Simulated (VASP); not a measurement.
# LiHF2 (C2/m) in VASP: notebook

The runs below take LiHF2 through single point, relaxation of cell and atoms, with PBEsol, r2SCAN+rVV10.

Everything below comes from runs of VASP 6.6.1. Logs are shortened: lines on timing, memory, paths and dates and some standing lists are left out, and cuts for length are marked.

## (1) The structure

The structure is monoclinic, space group C2/m (No. 12). The conventional cell has a = 5.181 Å, b = 2.992 Å, c = 4.711 Å, α = 90.00°, β = 111.64°, γ = 90.00°. Li (site symmetry 2/m) has 6 F at 2.02 Å as nearest neighbours. Around H (site symmetry 2/m) lie 2 F at 1.14 Å. F (site symmetry m) is surrounded by 1 H at 1.14 Å.

The cell comes from a database or a generator and needn't be the stable form of this composition.

## (2) Single point, PBEsol

INCAR reads:

```
ALGO = Fast ; EDIFF = 1E-6
ENCUT = 520 ; GGA = PS
ISIF = 2 ; ISMEAR = -1
LASPH = T ; LCHARG = F
LREAL = F ; LWAVE = F
NBANDS = 17 ; NELM = 100
PREC = Accurate ; SIGMA = 0.03
```

KPOINTS reads:

```
k-points
0
Gamma
  8 8 6
```

POSCAR reads:

```
LiHF2
1.0
    2.5773936366     -1.4957533805     -0.2602754177
    2.5773936366      1.4957533805     -0.2602754177
   -2.9858660263      0.0000000000      4.7030311316
Li H F
1 1 2
Direct
    0.0000000000      0.0000000000      0.0000000000
    0.0000000000      0.0000000000      0.5000000000
    0.1742180483      0.1742180483      0.7606336627
    0.8257819517      0.8257819517      0.2393663373
```

Potentials or basis: VASP PAW PBE potentials, release 64 (Li_sv, H, F).

Command:

```bash
$ cat potpaw_PBE.64/Li_sv/POTCAR potpaw_PBE.64/H/POTCAR potpaw_PBE.64/F/POTCAR > POTCAR
$ mpirun -np 1 vasp_std > vasp.out
```

OUTCAR:

```text
EDIFF = 1E-6
   ENCUT = 520
   GGA = PS
   ISIF = 2
   ISMEAR = -1
   LASPH = T
   LREAL = F
   NELM = 100
   PREC = Accurate

 ion  position               nearest neighbor table
   1  0.000  0.000  0.000-   3 2.02   4 2.02   4 2.02   4 2.02   3 2.02   3 2.02
   2  0.000  0.000  0.500-   3 1.14   4 1.14
   3  0.174  0.174  0.761-   2 1.14   1 2.02   1 2.02   1 2.02
   4  0.826  0.826  0.239-   2 1.14   1 2.02   1 2.02   1 2.02

  Warning from LATTYP: Got some problem with cell dimensions!
  Tried to take original basis but could not verify dimensions!
  LATTYP: Found a base centered monoclinic cell.
 ALAT       =     5.1810042467
 B/A-ratio  =     0.5773990174
 C/A-ratio  =     0.9093618329
 COS(beta)  =    -0.3688324272

  Lattice vectors:

 A1 = (  -2.5773936366,   1.4957533805,   0.2602754177)
 A2 = (  -2.5773936366,  -1.4957533805,   0.2602754177)
 A3 = (   2.1689212469,   0.0000000000,   4.1824802962)

Analysis of symmetry for initial positions (statically):
=====================================================================
 Subroutine PRICEL returns:
 Original cell was already a primitive cell.

 Routine SETGRP: Setting up the symmetry group for a
 base centered monoclinic supercell.

 Subroutine GETGRP returns: Found  4 space group operations
 (whereof  4 operations were pure point group operations)
 out of a pool of  4 trial point group operations.

The static configuration has the point symmetry C_2h.

Analysis of symmetry for dynamics (positions and initial velocities):
=====================================================================
 Subroutine PRICEL returns:
 Original cell was already a primitive cell.

 Routine SETGRP: Setting up the symmetry group for a
 base centered monoclinic supercell.

 Subroutine GETGRP returns: Found  4 space group operations
 (whereof  4 operations were pure point group operations)
 out of a pool of  4 trial point group operations.

The dynamic configuration has the point symmetry C_2h.

 Subroutine INISYM returns: Found  4 space group operations
 (whereof  4 operations are pure point group operations),
 and found     1 'primitive' translations

----------------------------------------------------------------------------------------

                                     Primitive cell

  volume of cell :      33.9369

  direct lattice vectors                    reciprocal lattice vectors
     2.577393637 -1.495753381 -0.260275418     0.207283987 -0.334279706  0.131600705
     2.577393637  1.495753381 -0.260275418     0.207283987  0.334279706  0.131600705
    -2.985866026  0.000000000  4.703031132     0.022943044  0.000000000  0.227194936

  length of vectors
     2.991317340  2.991317340  5.570807639     0.414762967  0.414762967  0.228350437

  position of ions in fractional coordinates (direct lattice)
     0.000000000  0.000000000  0.000000000
     0.000000000  0.000000000  0.500000000
     0.174218048  0.174218048  0.760633663
     0.825781952  0.825781952  0.239366337

  ion indices of the primitive-cell ions
   primitive index   ion index
                 1           1
                 2           2
                 3           3
                 4           4

----------------------------------------------------------------------------------------

 KPOINTS: k-points

Automatic generation of k-mesh.
 Grid dimensions read from file:
 generate k-points for:    8    8    6

 Generating k-lattice:

  Cartesian coordinates                     Fractional coordinates (reciprocal lattice)
     0.025910498 -0.041784963  0.016450088     0.125000000  0.000000000  0.000000000
     0.025910498  0.041784963  0.016450088     0.000000000  0.125000000  0.000000000
     0.003823841  0.000000000  0.037865823     0.000000000  0.000000000  0.166666667

  Length of vectors
     0.051845371  0.051845371  0.038058406

  Shift w.r.t. Gamma in fractional coordinates (k-lattice)
     0.000000000  0.000000000  0.000000000

 Subroutine IBZKPT returns following result:
 ===========================================

 Found    114 irreducible k-points:

 Following reciprocal coordinates:
            Coordinates               Weight
  0.000000  0.000000  0.000000      1.000000
  0.125000  0.000000  0.000000      4.000000
  0.250000  0.000000  0.000000      4.000000
  0.375000  0.000000 -0.000000      4.000000
  0.500000  0.000000  0.000000      2.000000
  0.125000  0.125000  0.000000      2.000000
[... 16 lines left out ...]
  0.125000  0.000000  0.166667      4.000000
  0.250000 -0.000000  0.166667      4.000000
 [... further k-points ...]
   k-points           NKPTS =    114   k-points in BZ     NKDIM =    114   number of bands    NBANDS=     17
   number of dos      NEDOS =    301   number of ions     NIONS =      4
   total plane-waves  NPLWV =  24192
   dimension x,y,z NGX =    24 NGY =   24 NGZ =   42
   dimension x,y,z NGXF=    48 NGYF=   48 NGZF=   84
   ions per type =               1   1   2
   NGX,Y,Z   is equivalent  to a cutoff of  13.34, 13.34, 12.53 a.u.
   NGXF,Y,Z  is equivalent  to a cutoff of  26.68, 26.68, 25.07 a.u.
 SYSTEM =  unknown system
   PREC   = accura    normal or accurate (medium, high low for compatibility)
   ISTART =      0    job   : 0-new  1-cont  2-samecut
   ICHARG =      2    charge: 1-file 2-atom 10-const
   ISPIN  =      1    spin polarized calculation?
   LNONCOLLINEAR =      F non collinear calculations
   LSORBIT =      F    spin-orbit coupling
   LASPH  =      T    aspherical Exc in radial PAW
   ENCUT  =  520.0 eV  38.22 Ry    6.18 a.u.   5.56  5.56 10.36*2*pi/ulx,y,z
   NELM   =    100;   NELMIN=  2; NELMDL= -5     # of ELM steps
   EDIFF  = 0.1E-05   stopping-criterion for ELM
   LREAL  =      F    real-space projection
   EDIFFG = 0.1E-04   stopping-criterion for IOM
   NSW    =      0    number of steps for IOM
   IBRION =     -1    ionic relax: 0-MD 1-quasi-New 2-CG
   NFREE  =      0    steps in history (QN), initial steepest desc. (CG)
   ISIF   =      2    stress and relaxation
   ISYM   =      2    0-nonsym 1-usesym 2-fastsym
   POTIM  = 0.5000    time-step for ionic-motion
   TEBEG  =    0.0;   TEEND  =   0.0 temperature during run
   PSTRESS=    0.0 pullay stress
   NELECT =      18.0000    total number of electrons
   NUPDOWN=      -1.0000    fix difference up-down
   EMIN   =  10.00;   EMAX   =-10.00  energy-range for DOS
   EFERMI =   0.00;   METHOD = LEGACY
   ISMEAR =    -1;   SIGMA  =   0.03  broadening in eV -4-tet -1-fermi 0-gaus
   EFERMI_NEDOS =   21; number of points for ismear=-14 and -15
   IALGO  =     68    algorithm
   IMIX   =      4    mixing-type and parameters
     AMIX     =   0.40;   BMIX     =  1.00
     AMIX_MAG =   1.60;   BMIX_MAG =  1.00
  volume/ion in A,a.u.               =       8.48        57.25
  Fermi-wavevector in a.u.,A,eV,Ry     =   1.325180  2.504228 23.893229  1.756103
  Thomas-Fermi vector in A             =   2.454660
   LORBIT       =      0    0 simple, 1 ext, 2 COOP (PROOUT), +10 PAW based schemes
   GGA     = PS    functional components
   LHFCALC =     F    Hartree Fock is set to
   AEXX    =    0.0000 exact exchange contribution
   IVDW    =     0    specifies the selected vdW correction
   LEPSILON=     F    determine dielectric tensor
   LRPA    =     F    only Hartree local field effects (RPA)
 non-spin polarized calculation
 RMM-DIIS sequential band-by-band and
  energy-cutoff  :      520.00
  volume of cell :       33.94
 maximum number of plane-waves:       935
 NGX is ok and might be reduce to    24
   NGX = 11   NGY = 11   NGZ = 21

 number of electron      17.9999993 magnetization

 Free energy of the ion-electron system (eV)
  ---------------------------------------------------
  ext. energy  EPLUGINS =         0.00000000
  ---------------------------------------------------
  free energy    TOTEN  =       -18.60387226 eV

  energy without entropy =      -18.60387226  energy(sigma->0) =      -18.60387226

 E-fermi :  -2.1861     XC(G=0):  -9.2386

 val. band max:       -2.9254383705   @ k =  -0.0000  -0.0000   0.5000
 cond. band min:       5.1678564151   @ k =   0.0000   0.0000   0.0000
 fundamental gap:      8.0932947856
 Fermi energy:        -2.1860640489

 k-point     1 :       0.0000    0.0000    0.0000
  band No.  band energies     occupation
      1     -42.8185      2.00000
      2     -23.8310      2.00000
      3     -22.3728      2.00000
      4      -8.5606      2.00000
      5      -3.3349      2.00000
      6      -3.3344      2.00000
[... 9 lines left out ...]
     16      20.5476      0.00000
     17      20.5563      0.00000

 k-point     2 :       0.1250    0.0000    0.0000
  band No.  band energies     occupation
      1     -42.8145      2.00000
      2     -23.7785      2.00000
      3     -22.3702      2.00000
      4      -8.4465      2.00000
      5      -3.6220      2.00000
      6      -3.4967      2.00000
[... 9 lines left out ...]
     16      17.7745      0.00000
     17      20.9083      0.00000

 k-point     3 :       0.2500    0.0000    0.0000
  band No.  band energies     occupation
      1     -42.8052      2.00000
      2     -23.6399      2.00000
      3     -22.3762      2.00000
      4      -8.1379      2.00000
      5      -4.3649      2.00000
      6      -3.9754      2.00000
[... 9 lines left out ...]
     16      16.5973      0.00000
     17      20.7567      0.00000

 k-point     4 :       0.3750    0.0000   -0.0000
  band No.  band energies     occupation
      1     -42.7958      2.00000
      2     -23.4782      2.00000
      3     -22.4041      2.00000
      4      -7.7645      2.00000
      5      -5.1036      2.00000
      6      -4.3101      2.00000
[... 9 lines left out ...]
     16      16.4283      0.00000
     17      20.2592      0.00000
[... 343 lines left out ...]
      1     -42.8183      2.00000
      2     -23.7803      2.00000
      3     -22.4453      2.00000
      4      -8.3444      2.00000
      5      -3.5038      2.00000
      6      -3.4059      2.00000
[... 9 lines left out ...]
     16      20.9589      0.00000
     17      20.9647      0.00000

 k-point    23 :       0.1250    0.0000    0.1667
  band No.  band energies     occupation
      1     -42.8144      2.00000
      2     -23.6875      2.00000
      3     -22.4982      2.00000
      4      -8.0587      2.00000
      5      -3.9942      2.00000
      6      -3.6008      2.00000
[... 9 lines left out ...]
     16      18.3427      0.00000
     17      21.8471      0.00000

 k-point    24 :       0.2500   -0.0000    0.1667
  band No.  band energies     occupation
      1     -42.8051      2.00000
      2     -23.5370      2.00000
      3     -22.5143      2.00000
      4      -7.7112      2.00000
      5      -4.6736      2.00000
      6      -3.9850      2.00000
[... 9 lines left out ...]
     16      17.0570      0.00000
     17      20.7675      0.00000

 [... further k-points ...]

------------------------ aborting loop because EDIFF is reached ----------------------------------------

  FORCE on cell =-STRESS in cart. coord.  units (eV):
  Direction    XX          YY          ZZ          XY          YZ          ZX
  --------------------------------------------------------------------------------------
  -------------------------------------------------------------------------------------
  Total       -0.1035969     -0.1057544      0.0867630      0.0000000      0.0000000      0.0161472
  in kB       -4.8908579     -4.9927153      4.0961245      0.0000000      0.0000000      0.7623152
  external PRESSURE =      -1.9291496 kB  Pullay stress =       0.0000000 kB

 VOLUME and BASIS-vectors are now :
 -----------------------------------------------------------------------------
  energy-cutoff  :      520.00
  volume of cell :       33.94
      direct lattice vectors                 reciprocal lattice vectors
     2.577393637 -1.495753381 -0.260275418     0.207283987 -0.334279706  0.131600705
     2.577393637  1.495753381 -0.260275418     0.207283987  0.334279706  0.131600705
    -2.985866026  0.000000000  4.703031132     0.022943044  0.000000000  0.227194936

 POSITION                                       TOTAL-FORCE (eV/Angst)
 -----------------------------------------------------------------------------------
      0.00000      0.00000      0.00000        -0.000000      0.000000      0.000000
     -1.49293      0.00000      2.35152         0.000000      0.000000      0.000000
     -1.37309      0.00000      3.48659         0.005921      0.000000      0.062641
      3.54201      0.00000      0.69589        -0.005921      0.000000     -0.062641
 -----------------------------------------------------------------------------------
    total drift:                                0.000000      0.000000      0.000000

  FREE ENERGIE OF THE ION-ELECTRON SYSTEM (eV)
  ---------------------------------------------------
  free  energy   TOTEN  =       -18.6038722593 eV

  energy  without entropy=      -18.6038722593  energy(sigma->0) =      -18.60387226
```

Wall time 46 s (1 thread of Intel Xeon 6975P-C (Granite Rapids), shared host); peak memory 0.19 GiB.

Results:

- Free energy: -18.6039 eV
- Largest force: 0.063 eV/Å
- Band gap on the k mesh: 8.09 eV, indirect (least direct gap 8.30 eV)

Forces in eV/Å, atoms in the order of the input:
```
Li   0.000  0.000  0.000
H    0.000  0.000  0.000
F    0.006  0.000  0.063
F   -0.006  0.000 -0.063
```

Caveat: the cutoff is under 1.25 times the usual one of these potentials, so pressure, stress and relaxed cells hold a basis-set (Pulay) error; the PAW data sets were made with another functional, which shifts forces and pressure a little. A k mesh can miss the band edges.

## (3) Relaxation of cell and atoms, PBEsol

This run uses another cell than the first one, of 8.21 Å³/atom, 0.968 times its volume.

INCAR reads:

```
  PREC = Accurate
  ENCUT = 600
  EDIFF = 1E-6
  ISMEAR = -1
  SIGMA = 0.03
  LREAL = F
  LASPH = T
  NELM = 100
  ALGO = Fast
  ISIF = 3
  LWAVE = F
  LCHARG = F
  GGA = PS
  IBRION = 2
  NSW = 100
  EDIFFG = -0.01
```

KPOINTS reads:

```
Automatic mesh
0
Gamma
  8 8 6
```

POSCAR reads:

```
LiHF2
1.0
    2.5474960000     -1.5348990000      0.0000000000
    2.5474960000      1.5348990000      0.0000000000
   -2.5269440000      0.0000000000      4.2015200000
Li H F
1 1 2
Direct
    0.0000000000      0.0000000000      0.0000000000
    0.0000000000      0.0000000000      0.5000000000
    0.2098030000      0.2098030000      0.7507020000
    0.7901970000      0.7901970000      0.2492980000
```

Potentials or basis: VASP PAW PBE potentials, release 64 (Li_sv, H, F).

Command:

```bash
$ cat potpaw_PBE.64/Li_sv/POTCAR potpaw_PBE.64/H/POTCAR potpaw_PBE.64/F/POTCAR > POTCAR
$ mpirun -np 1 vasp_std > vasp.out
```

It took 9.4 min on 1 thread of Intel Xeon 6975P-C (Granite Rapids), shared host; peak memory 0.21 GiB.

Results (log left out):

* Free energy: -18.6067 eV
* Relaxed volume: 8.38 Å³/atom
* Relaxed cell: a = 2.969 Å, b = 2.969 Å, c = 5.475 Å, α = 121.27°, β = 121.27°, γ = 60.25°
* Space group after relaxing (to 0.05 Å): C2/m (No. 12)
* Energy gained by relaxing: 13.7 meV/atom
* Ionic steps: 40
* Pressure after relaxing: -0.1 GPa
* Largest force after relaxing: 0.004 eV/Å
* Band gap on the k mesh: 8.14 eV, indirect (least direct gap 8.34 eV)

Forces in eV/Å, atoms in the order of the input:
```
Li   0.000  0.000  0.000
H    0.000  0.000  0.000
F   -0.003  0.000  0.002
F    0.003  0.000 -0.002
```

Stress tensor (GPa, compression positive):
```
 0.01  0.00 -0.12
 0.00 -0.14  0.00
-0.12  0.00 -0.11
```

The path:
```csv
step,energy change (eV),largest force (eV/Å),pressure (GPa),volume (Å³)
1,0.0000,0.1658,-0.10,32.86
2,-0.0070,0.1368,-0.72,32.83
3,-0.0088,0.3363,-1.23,32.81
4,-0.0121,0.3193,-1.07,32.75
5,-0.0205,0.2754,-0.58,32.57
6,-0.0296,0.2148,0.48,32.19
7,-0.0303,0.1999,0.94,32.03
8,-0.0327,0.1136,1.04,32.15
9,-0.0338,0.1825,1.22,32.31
10,-0.0353,0.1635,0.88,32.46
11,-0.0382,0.1129,-0.06,32.90
12,-0.0359,0.1182,-1.79,33.81
13,-0.0386,0.0962,-0.55,33.15
14,-0.0396,0.0913,-0.52,33.18
15,-0.0420,0.0817,-0.41,33.27
16,-0.0454,0.0702,-0.28,33.45
17,-0.0461,0.0481,-0.22,33.80
18,-0.0468,0.0486,-0.19,33.65
19,-0.0486,0.1768,-0.65,33.64
20,-0.0486,0.1643,-0.63,33.64
21,-0.0497,0.1504,-0.50,33.59
22,-0.0522,0.1202,-0.16,33.44
23,-0.0535,0.1063,0.42,33.14
24,-0.0536,0.1068,0.30,33.20
25,-0.0541,0.0137,0.46,33.26
26,-0.0541,0.0224,0.46,33.26
27,-0.0545,0.0152,0.20,33.37
28,-0.0546,0.0126,0.03,33.44
29,-0.0546,0.0125,0.04,33.47
30,-0.0545,0.0131,-0.14,33.53
31,-0.0546,0.0124,-0.06,33.49
32,-0.0546,0.0124,-0.03,33.48
33,-0.0546,0.0119,-0.03,33.49
34,-0.0546,0.0173,-0.02,33.49
35,-0.0547,0.0380,0.03,33.50
36,-0.0547,0.0366,0.02,33.50
37,-0.0547,0.0304,0.01,33.50
38,-0.0547,0.0184,-0.03,33.51
39,-0.0548,0.0063,-0.11,33.52
40,-0.0548,0.0035,-0.08,33.52
```

Final structure:
```xyz
4
Lattice="2.5585 -1.4900 -0.2190 2.5585 1.4900 -0.2190 -2.9003 0.0000 4.6442" Properties=species:S:1:pos:R:3 pbc="T T T"
Li    0.0000    0.0000    0.0000
H    -1.4501    0.0000    2.3221
F    -1.2833    0.0000    3.4527
F     3.5001    0.0000    0.7534
```

Levels at points of the mesh, in eV from the valence-band top:
| k point | band 5 | band 6 | band 7 | band 8 | band 9 | band 10 | band 11 | band 12 | band 13 |
| --- | --- | --- | --- | --- | --- | --- | --- | --- | --- |
| (0.00, 0.00, 0.00) | -0.41 | -0.40 | -0.27 | -0.21 | -0.21 | 8.14 | 12.90 | 16.89 | 18.36 |
| (0.50, 0.00, 0.00) | -2.52 | -1.55 | -1.15 | -1.05 | -0.13 | 13.58 | 14.03 | 14.07 | 16.25 |
| (0.50, 0.50, 0.00) | -2.56 | -1.42 | -1.17 | -0.99 | -0.14 | 13.47 | 14.03 | 14.09 | 16.13 |
| (0.00, 0.00, 0.50) | -1.79 | -0.60 | -0.59 | -0.01 | 0.00 | 9.13 | 12.19 | 15.82 | 19.57 |
| (0.50, 0.00, 0.50) | -2.46 | -1.37 | -0.73 | -0.60 | -0.49 | 11.55 | 13.72 | 16.17 | 17.86 |
| (0.50, 0.50, 0.50) | -2.43 | -1.50 | -0.74 | -0.62 | -0.54 | 11.63 | 13.75 | 16.33 | 17.84 |

Caveat: the cutoff is under 1.25 times the usual one of these potentials, so pressure, stress and relaxed cells hold a basis-set (Pulay) error; the PAW data sets were made with another functional, which shifts forces and pressure a little. A k mesh can miss the band edges.

(Part 1 of 2 ends here.)
